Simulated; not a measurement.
CrBrO: reading a single point

```yaml
crystal:
  lattice:
    - [3.83668, 0.00000, 0.00000]
    - [0.00000, 3.20998, 0.00000]
    - [0.00000, 0.00000, 8.30305]
  atoms:
    - { symbol: Cr, position: [0.25000, 0.25000, 0.10200] }
    - { symbol: Cr, position: [0.75000, 0.75000, 0.89800] }
    - { symbol: O, position: [0.25000, 0.75000, 0.96500] }
    - { symbol: O, position: [0.75000, 0.25000, 0.03500] }
    - { symbol: Br, position: [0.25000, 0.75000, 0.32000] }
    - { symbol: Br, position: [0.75000, 0.25000, 0.68000] }
```

Single point with PBE, with U = 4.43 eV and J = 0.84 eV on Cr d (all-electron-ortho-atomic projectors), spin-orbit coupling. Cutoff 420 eV, PAW datasets, 5×6×2 Γ-centred k mesh, methfessel-paxton filling (width 0.0828 eV).

Magnetic state (reached from a saved solution, and it need not be the lowest): Cr1 along (1.00, 0.00, 0.00), Cr2 along (1.00, 0.00, 0.00).

(1) Where is the largest force?

(2) Is the cell too large or too small?

(3) Give the spin moments.

(4) Which element gives electrons and which takes them?

(5) Is there a gap, and of what kind?

(6) What is the character of the valence top and the conduction bottom?

Origin: a database entry at a rescaled volume. Caveats: atoms or cell far from equilibrium; the SCF threshold is loose for a stress.

Answers

(1) The largest is on O4 (and as large on other atoms): 1.62 eV/Å, components (0.00, 0.00, 1.62). It makes 125° with the line to a nearest neighbour, Cr2 at 1.97 Å.

(2) The pressure is 10.9 GPa (compression positive), so with the atoms held at these fractions the cell would first expand; the forces are large, so a full relaxation may end otherwise. The principal stresses 6.5, 11.4, 14.8 GPa differ, so its shape would change too.

(3) Cr1 2.82, Cr2 2.82 μB of spin moment in Bader basins; net size 6.00 μB a cell.

(4) Bader charges in e: Cr +1.69, Br -0.49, O -1.20. In the mean Cr gives up most and O takes most.

(5) The gap is 1.68 eV, indirect (the least direct gap found is 1.86 eV).

(6) Within 0.7 eV of the edges, the states project mainly on Br p (55 %), Cr d (22 %) and O p (21 %) below the gap and on Cr d (71 %) above it.

Cost: the run behind this (6 atoms in its input) took 4.8 min on 2 threads (processor not recorded). The program was a development build.
